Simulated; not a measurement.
# In2SbAs: rigid cleavage

The task, for In2SbAs: open the crystal across a (1 0 -2) plane.

Computed with an electronic-structure code (DFT PBEsol, scalar-relativistic, plane waves, PAW, unless a step's input says otherwise).

4 further runs of the same task are left out: 1 that didn't finish, 3 set aside as unsound or not needed.

**1. The structure to begin with**

Symmetry: R3m, No. 160, trigonal system. The conventional cell has a = 4.458 Å, b = 4.458 Å, c = 21.872 Å, α = 90.00°, β = 90.00°, γ = 120.00°. Around In (site symmetry 3m) lie 1 As at 2.64 Å and 3 Sb at 2.77 Å. Around In (site symmetry 3m) lie 3 As at 2.69 Å and 1 Sb at 2.82 Å. Sb (site symmetry 3m) has 4 In at 2.77 to 2.82 Å in its first shell of neighbours. Around As (site symmetry 3m) lie 4 In at 2.64 to 2.69 Å.

Coordinates:

```
CELL_PARAMETERS angstrom
0.00000 2.57368 -7.29071
-4.45774 0.00000 0.00000
-2.22887 11.58154 0.00000
ATOMIC_POSITIONS crystal
In 0.01485 0.66832 0.66337
In 0.01485 0.00165 0.99670
In 0.01485 0.33498 0.33003
In 0.48594 0.83177 0.33646
In 0.48594 0.16510 0.66979
In 0.48594 0.49844 0.00313
Sb 0.87292 0.87477 0.25046
Sb 0.87292 0.20810 0.58380
Sb 0.87292 0.54144 0.91713
As 0.37630 0.70848 0.58305
As 0.37630 0.04181 0.91638
As 0.37630 0.37514 0.24971
```

It goes back to an entry of the Materials Project, which need not be the stable form.

It is built from the cell relaxed beforehand with the same method (31.37 Å³/atom).

**2. The reference: the undisturbed cell on the scan's mesh**

input.yaml

```yaml
crystal:
  lattice:
    - [0.0, 2.5736761136, -7.2907055008]
    - [-4.4577377911, 0.0, 0.0]
    - [-2.2288688955, 11.5815425115, 0.0]
  atoms:
    - { symbol: In, position: [0.0148464655, 0.6683162739, 0.6633674521] }
    - { symbol: In, position: [0.0148464655, 0.0016496073, 0.9967007855] }
    - { symbol: In, position: [0.0148464655, 0.3349829406, 0.3300341188] }
    - { symbol: In, position: [0.4859369499, 0.8317707722, 0.3364584556] }
    - { symbol: In, position: [0.4859369499, 0.1651041055, 0.6697917889] }
    - { symbol: In, position: [0.4859369499, 0.4984374389, 0.0031251222] }
    - { symbol: Sb, position: [0.872919489, 0.8747688321, 0.2504623358] }
    - { symbol: Sb, position: [0.872919489, 0.2081021654, 0.5837956691] }
    - { symbol: Sb, position: [0.872919489, 0.5414354988, 0.9171290025] }
    - { symbol: As, position: [0.3762970957, 0.7084774551, 0.5830450898] }
    - { symbol: As, position: [0.3762970957, 0.0418107884, 0.9163784232] }
    - { symbol: As, position: [0.3762970957, 0.3751441217, 0.2497117565] }
basis:
  ecutwfc: 420
kpoints:
  mp_grid: { grid: [7, 11, 5] }
hamiltonian:
  xc: pbesol
scf:
  occupations: { method: gaussian, width: 0.15 }
output:
  forces: true
  stress: true
  eigenvalues: true
```

Run with:

```console
dft run input.yaml --threads 2 --pin off --max-ram 5120MiB --backend cpu --events-out ev --progress --plain --runs-dir out
```

Output (excerpt; [...] marks lines left out):

```text
Warning: crystal.symmetry: narrowed to the stabiliser of the k-point mesh — unitary ops 6 → 3; excluded 3 operations that carry a point of the 7×11×5 mesh (shift [0, 0, 0]) off the mesh (the run samples exactly the mesh kpoints.mp_grid names, as under crystal.symmetry.detect: false, and [...]
Warning: RAYON_NUM_THREADS=2 ignored (pool sized by the plan → 2); use --threads N
[...]
Pseudopotentials: kind: paw
Pseudopotential: In, paw, valence charge 13, recommended cutoff 420 eV (normal), In.paw
Pseudopotential: Sb, paw, valence charge 15, recommended cutoff 420 eV (normal), Sb.paw
Pseudopotential: As, paw, valence charge 15, recommended cutoff 420 eV (normal), As.paw
Functional definition: PBEsol
[...]
Crystal: 12 atoms, lattice volume = 376.401 Å³
Basis set: ecut = 420 eV, 7379 PW (Γ), exchange–correlation on 108×60×160 points (8 copies of the dense FFT grid, shifted against one another)
Bands: 101, of which v1, the nominal top of the filled ones, is band 84 counted from 1 (83 counted from 0)
Symmetry: 3 space group operations
k-points: 193 of 385 (time reversal used)
[...]
SCF iter   1: F=—  HF=-66817.182780 eV  |F-HF|=—  |Δ(HF+E_count)|=         —  Δρ=4.26e-3  dr2=1.40e-1  ethr=1.77e-3  ⟨swp⟩=6.2  Hψ=75283  notcnv=0
[...]
SCF iter  10: F=-66817.132341 eV  HF=-66817.132341 eV  |F-HF|=6.83e-8  |Δ(HF+E_count)|=   2.15e-7  Δρ=3.04e-6  dr2=4.21e-8  ethr=5.95e-11  ⟨swp⟩=9.3  Hψ=104421  notcnv=0
[...]
SCF converged after 10 iterations
Free energy (F): -66817.132341 eV
[...]
E sigma→0 (E₀):  -66817.130040 eV
Entropy (-TS):   -0.004602 eV (-0.384 meV/atom)
Fermi energy:    7.410984 eV
[...]
--- Forces (eV/Å), atoms counted from 1 ---
  atom   1  In     0.00023593     0.00036756    -0.00370433
  atom   2  In     0.00023593     0.00036756    -0.00370433
  atom   3  In     0.00023593     0.00036756    -0.00370433
  atom   4  In    -0.00001886     0.00018927     0.00366218
  atom   5  In    -0.00001886     0.00018927     0.00366218
  atom   6  In    -0.00001886     0.00018927     0.00366218
  atom   7  Sb    -0.00023421    -0.00035747     0.00001337
  atom   8  Sb    -0.00023421    -0.00035747     0.00001337
[...]
--- Stress (GPa, compression-positive) ---
        0.007591      -0.000406      -0.000250
       -0.000406       0.008357       0.000190
       -0.000250       0.000190       0.007996
  P = ⅓ Tr σ = 0.0080 GPa (0.080 kbar)
--- Band table (eV; the first three rows and the last of 193) ---
[...]
```

Run time: 2.5 min. Hardware: 2 threads of AMD EPYC 9R45 (Zen 5), shared host; peak memory 4.3 GiB.

The cell is repeated 3 times, 12 atoms in all. Reference values: F = -66817.1323 eV; pressure 0.01 GPa; largest force 0.004 eV/Å; gap on the mesh none (metal).

**3. The scan: rigid cleavage**

The cut lies on the cell's a–b face, a (1 0 -2) plane of area 34.47 Å², between layers 2.69 Å apart (In below, As, Sb above); the cell is 10.9 Å thick. Vector c is lengthened by d along the normal with the atoms' Cartesian places fixed: one unrelaxed cut per cell.

**4. d = 1.00 Å**

input.yaml

```yaml
crystal:
  lattice:
    - [0.0, 2.5736761136, -7.2907055008]
    - [-4.4577377911, 0.0, 0.0]
    - [-2.2288688955, 12.5245131181, 0.3328760057]
  atoms:
    - { symbol: In, position: [0.0373065196, 0.6908380847, 0.4919238306] }
    - { symbol: In, position: [0.0512490494, 0.0381522845, 0.797295431] }
    - { symbol: In, position: [0.0233639898, 0.3435238849, 0.1865522302] }
    - { symbol: In, position: [0.4947231887, 0.8405811699, 0.1924376602] }
    - { symbol: In, position: [0.5086657185, 0.1878953697, 0.4978092606] }
    - { symbol: In, position: [0.5226082483, 0.5352095695, 0.803180861] }
    - { symbol: Sb, position: [0.8781087174, 0.879972329, 0.1136553421] }
    - { symbol: Sb, position: [0.8920512472, 0.2272865288, 0.4190269424] }
    - { symbol: Sb, position: [0.905993777, 0.5746007286, 0.7243985428] }
    - { symbol: As, position: [0.395397459, 0.7276303372, 0.4183393256] }
    - { symbol: As, position: [0.4093399888, 0.074944537, 0.723710926] }
    - { symbol: As, position: [0.3814549292, 0.3803161374, 0.1129677253] }
basis:
  ecutwfc: 420
kpoints:
  mp_grid: { grid: [7, 11, 5] }
hamiltonian:
  xc: pbesol
scf:
  occupations: { method: gaussian, width: 0.15 }
output:
  forces: true
  stress: true
  eigenvalues: true
```

Run with:

```console
dft run input.yaml --threads 2 --pin off --max-ram 5120MiB --backend cpu --events-out ev --progress --plain --runs-dir out
```

Output (excerpt; [...] marks lines left out):

```text
Warning: crystal.symmetry: narrowed to the stabiliser of the k-point mesh — unitary ops 2 → 1; excluded 1 operation that carries a point of the 7×11×5 mesh (shift [0, 0, 0]) off the mesh (the run samples exactly the mesh kpoints.mp_grid names, as under crystal.symmetry.detect: false, and [...]
Warning: RAYON_NUM_THREADS=2 ignored (pool sized by the plan → 2); use --threads N
[...]
[... 5 set-up lines as earlier in the session ...]
[...]
Crystal: 12 atoms, lattice volume = 410.866 Å³
Basis set: ecut = 420 eV, 8045 PW (Γ), exchange–correlation on 108×60×180 points (8 copies of the dense FFT grid, shifted against one another)
Bands: 101, of which v1, the nominal top of the filled ones, is band 84 counted from 1 (83 counted from 0)
Symmetry: 1 space group operations
[...]
SCF iter   8: F=-66815.363295 eV  HF=-66815.363295 eV  |F-HF|=7.51e-9  |Δ(HF+E_count)|=   3.88e-8  Δρ=3.35e-6  dr2=7.85e-8  ethr=5.95e-11  ⟨swp⟩=12.1  Hψ=101107  notcnv=0
[...]
SCF converged after 8 iterations
Free energy (F): -66815.363295 eV
[...]
E sigma→0 (E₀):  -66815.355765 eV
Entropy (-TS):   -0.015062 eV (-1.255 meV/atom)
Fermi energy:    6.346866 eV
[...]
--- Forces (eV/Å), atoms counted from 1 ---
  atom   1  In    -0.00002960    -0.26226113    -0.18049088
  atom   2  In     0.00001576     0.84565275     0.24451312
  atom   3  In     0.00005107    -0.30204711    -0.27312765
  atom   4  In     0.00011212    -0.33253504     0.00193099
  atom   5  In     0.00007344    -0.24709797    -0.00690658
  atom   6  In     0.00020835     0.38310320     0.22562953
  atom   7  Sb    -0.00021090    -1.03326067    -0.27810432
  atom   8  Sb     0.00010863     0.21274398     0.14611742
[...]
--- Stress (GPa, compression-positive) ---
       -0.330613      -0.000157       0.000928
       -0.000157      -1.888425      -0.598203
        0.000928      -0.598202      -0.465085
  P = ⅓ Tr σ = -0.8947 GPa (-8.947 kbar)
--- Band table (eV; the first three rows and the last of 193) ---
[...]
```

It took 2.4 min on 2 threads of AMD EPYC 9R45 (Zen 5), shared host; peak memory 4.6 GiB.

**5. At d = 3.00 Å**

input.yaml

```yaml
crystal:
  lattice:
    - [0.0, 2.5736761136, -7.2907055008]
    - [-4.4577377911, 0.0, 0.0]
    - [-2.2288688955, 14.4104543312, 0.9986280171]
  atoms:
    - { symbol: In, position: [0.072546303, 0.7261747643, 0.4212504714] }
    - { symbol: In, position: [0.1083646364, 0.0954249179, 0.6827501643] }
    - { symbol: In, position: [0.0367279697, 0.3569246107, 0.1597507786] }
    - { symbol: In, position: [0.5085087812, 0.8544046676, 0.1647906648] }
    - { symbol: In, position: [0.5443271146, 0.2236548211, 0.4262903577] }
    - { symbol: In, position: [0.5801454479, 0.5929049747, 0.6877900506] }
    - { symbol: Sb, position: [0.8862506073, 0.8881366059, 0.0973267881] }
    - { symbol: Sb, position: [0.9220689406, 0.2573867595, 0.358826481] }
    - { symbol: Sb, position: [0.9578872739, 0.6266369131, 0.6203261738] }
    - { symbol: As, position: [0.4253658938, 0.7576811739, 0.3582376522] }
    - { symbol: As, position: [0.4611842271, 0.1269313275, 0.6197373451] }
    - { symbol: As, position: [0.3895475605, 0.3884310203, 0.0967379594] }
basis:
  ecutwfc: 420
kpoints:
  mp_grid: { grid: [7, 11, 5] }
hamiltonian:
  xc: pbesol
scf:
  occupations: { method: gaussian, width: 0.15 }
output:
  forces: true
  stress: true
  eigenvalues: true
```

Run with:

```console
dft run input.yaml --threads 2 --pin off --max-ram 5120MiB --backend cpu --events-out ev --progress --plain --runs-dir out
```

Output (excerpt; [...] marks lines left out):

```text
Warning: crystal.symmetry: narrowed to the stabiliser of the k-point mesh — unitary ops 2 → 1; excluded 1 operation that carries a point of the 7×11×5 mesh (shift [0, 0, 0]) off the mesh (the run samples exactly the mesh kpoints.mp_grid names, as under crystal.symmetry.detect: false, and [...]
Warning: RAYON_NUM_THREADS=2 ignored (pool sized by the plan → 2); use --threads N
[...]
[... 5 set-up lines as earlier in the session ...]
[...]
Crystal: 12 atoms, lattice volume = 479.798 Å³
Basis set: ecut = 420 eV, 9369 PW (Γ), exchange–correlation on 108×60×200 points (8 copies of the dense FFT grid, shifted against one another)
Bands: 101, of which v1, the nominal top of the filled ones, is band 84 counted from 1 (83 counted from 0)
[... 1 set-up line as earlier in the session ...]
[...]
SCF iter  13: F=-66813.880164 eV  HF=-66813.880164 eV  |F-HF|=7.83e-8  |Δ(HF+E_count)|=   7.75e-8  Δρ=1.35e-6  dr2=8.89e-8  ethr=5.95e-11  ⟨swp⟩=12.1  Hψ=96255  notcnv=0
[...]
SCF converged after 13 iterations
Free energy (F): -66813.880164 eV
[...]
E sigma→0 (E₀):  -66813.849221 eV
Entropy (-TS):   -0.061885 eV (-5.157 meV/atom)
Fermi energy:    4.764855 eV
[...]
--- Forces (eV/Å), atoms counted from 1 ---
  atom   1  In    -0.00000060    -0.42648375    -0.38479056
  atom   2  In    -0.00000019    -0.14577373    -0.26127395
  atom   3  In    -0.00000153    -0.27595642    -0.47573209
  atom   4  In    -0.00000041    -0.34938774     0.17375825
  atom   5  In    -0.00000018    -0.41460332     0.04978590
  atom   6  In    -0.00000006    -0.25550358     0.12060464
  atom   7  Sb     0.00000033    -0.30148577     0.08647722
  atom   8  Sb     0.00000021     0.38744659     0.30029220
[...]
--- Stress (GPa, compression-positive) ---
       -0.488582       0.000001       0.000002
        0.000001       0.582584       0.359333
        0.000002       0.359333      -0.249152
  P = ⅓ Tr σ = -0.0517 GPa (-0.517 kbar)
--- Band table (eV; the first three rows and the last of 193) ---
[...]
```

Wall time 3.6 min (2 threads of AMD EPYC 9R45 (Zen 5), shared host); peak memory 4.4 GiB.

**6. d = 0.50 Å**

input.yaml

```yaml
crystal:
  lattice:
    - [0.0, 2.5736761136, -7.2907055008]
    - [-4.4577377911, 0.0, 0.0]
    - [-2.2288688955, 12.0530278148, 0.1664380029]
  atoms:
    - { symbol: In, position: [0.0265681296, 0.6800701682, 0.5134596636] }
    - { symbol: In, position: [0.0338445881, 0.0206999675, 0.832200065] }
    - { symbol: In, position: [0.0192916711, 0.3394403689, 0.1947192623] }
    - { symbol: In, position: [0.4905223948, 0.8363688253, 0.2008623493] }
    - { symbol: In, position: [0.4977988533, 0.1769986247, 0.5196027506] }
    - { symbol: In, position: [0.5050753117, 0.517628424, 0.838343152] }
    - { symbol: Sb, position: [0.8756276923, 0.8774844819, 0.1186310361] }
    - { symbol: Sb, position: [0.8829041508, 0.2181142813, 0.4373714375] }
    - { symbol: Sb, position: [0.8901806093, 0.5587440806, 0.7561118388] }
    - { symbol: As, position: [0.3862653728, 0.7184731412, 0.4366537176] }
    - { symbol: As, position: [0.3935418313, 0.0591029405, 0.755394119] }
    - { symbol: As, position: [0.3789889143, 0.3778433419, 0.1179133163] }
basis:
  ecutwfc: 420
kpoints:
  mp_grid: { grid: [7, 11, 5] }
hamiltonian:
  xc: pbesol
scf:
  occupations: { method: gaussian, width: 0.15 }
output:
  forces: true
  stress: true
  eigenvalues: true
```

Run with:

```console
dft run input.yaml --threads 2 --pin off --max-ram 5120MiB --backend cpu --events-out ev --progress --plain --runs-dir out
```

Output (excerpt; [...] marks lines left out):

```text
Warning: crystal.symmetry: narrowed to the stabiliser of the k-point mesh — unitary ops 2 → 1; excluded 1 operation that carries a point of the 7×11×5 mesh (shift [0, 0, 0]) off the mesh (the run samples exactly the mesh kpoints.mp_grid names, as under crystal.symmetry.detect: false, and [...]
Warning: RAYON_NUM_THREADS=2 ignored (pool sized by the plan → 2); use --threads N
[...]
[... 5 set-up lines as earlier in the session ...]
[...]
Crystal: 12 atoms, lattice volume = 393.634 Å³
Basis set: ecut = 420 eV, 7705 PW (Γ), exchange–correlation on 108×60×180 points (8 copies of the dense FFT grid, shifted against one another)
Bands: 101, of which v1, the nominal top of the filled ones, is band 84 counted from 1 (83 counted from 0)
[... 1 set-up line as earlier in the session ...]
[...]
SCF iter  12: F=-66816.394207 eV  HF=-66816.394207 eV  |F-HF|=3.80e-8  |Δ(HF+E_count)|=   2.59e-8  Δρ=1.28e-6  dr2=5.67e-8  ethr=5.95e-11  ⟨swp⟩=10.6  Hψ=89981  notcnv=0
[...]
SCF converged after 12 iterations
Free energy (F): -66816.394207 eV
[...]
E sigma→0 (E₀):  -66816.390745 eV
Entropy (-TS):   -0.006924 eV (-0.577 meV/atom)
Fermi energy:    6.843978 eV
[...]
--- Forces (eV/Å), atoms counted from 1 ---
  atom   1  In     0.00009730    -0.13550693    -0.08447017
  atom   2  In     0.00007936     1.03307209     0.37112269
  atom   3  In     0.00013942    -0.21884281    -0.14447153
  atom   4  In    -0.00008862    -0.22277723    -0.02139796
  atom   5  In    -0.00009836    -0.13280232    -0.00915135
  atom   6  In    -0.00003552     0.65590663     0.25800175
  atom   7  Sb    -0.00015014    -1.11004283    -0.38109198
  atom   8  Sb    -0.00013268     0.10692488     0.06809704
[...]
--- Stress (GPa, compression-positive) ---
       -0.189174       0.000173       0.000364
        0.000173      -2.310817      -0.777908
        0.000364      -0.777908      -0.440331
  P = ⅓ Tr σ = -0.9801 GPa (-9.801 kbar)
--- Band table (eV; the first three rows and the last of 193) ---
[...]
```

Wall time 2.8 min (2 threads of AMD EPYC 9R45 (Zen 5), shared host); peak memory 4.5 GiB.

**7. Results of the scan**

All points in order; energies are free energies above the reference cell:

```csv
d (Å),energy (J/m²),traction (GPa)
0.00,0.00,0.0
0.50,0.34,10.0
1.00,0.82,8.5
3.00,1.51,0.6
```

**8. Outcome**

| quantity | value |
| --- | --- |
| energy at d = 3.00 Å | 1.51 J/m² |
| largest traction sampled | 10.0 GPa at d = 0.50 Å |

In words: At the widest gap sampled, 3.00 Å, the traction is still 0.6 GPa, so 1.51 J/m² is not yet the full work of separation. The traction peaks at 10.0 GPa near 0.50 Å, an estimate of the ideal strength of rigid blocks on this coarse sampling. Spin-orbit coupling is left out for Sb.
